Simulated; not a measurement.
The system is TiS2.

```
Ti S
1.0
     3.41200    0.00000    0.00000
    -1.70600    2.95488    0.00000
     0.00000    0.00000    5.69500
Ti S
1 2
Cartesian
  0.0000 0.0000 0.0000
  1.7060 0.9850 4.2713
  0.0000 1.9699 1.4238
```

Base run:

| Item | Value |
| --- | --- |
| Program | unnamed code |
| Functional | PBE |
| Potentials or basis | built-in PAW |
| Cutoff | 420 eV (not typed: the program's choice for these potentials) |
| k mesh | 9 × 9 × 5 |
| Occupations | gaussian, width 0.05 eV |
| Spin | no spin polarisation |

Its results: band gap on the k mesh none (metal or under the smearing width); pressure 0.4 GPa; largest force 0.135 eV/Å.

Q: The run is repeated on the same cell with these changes: functional from PBE to RPBE. What comes out?

A: Band gap on the k mesh none (metal or under the smearing width); pressure 3.2 GPa; largest force 0.072 eV/Å.

RPBE binds less tightly than PBE, so the same cell stands under more pressure.

Caveats: the PAW data sets come from PBE, with cores solved anew for the run's functional, which leaves a small shift of forces and pressure (some runs).

Wall time of the runs with 3 atoms in the input: PBE single point, 0.92 s; RPBE single point, 0.99 s. They ran on 2 threads of Intel Xeon Platinum 8488C (Sapphire Rapids). The times give a sense of scale, and aren't a controlled comparison. The hosts were shared with other jobs. The program was a development build.
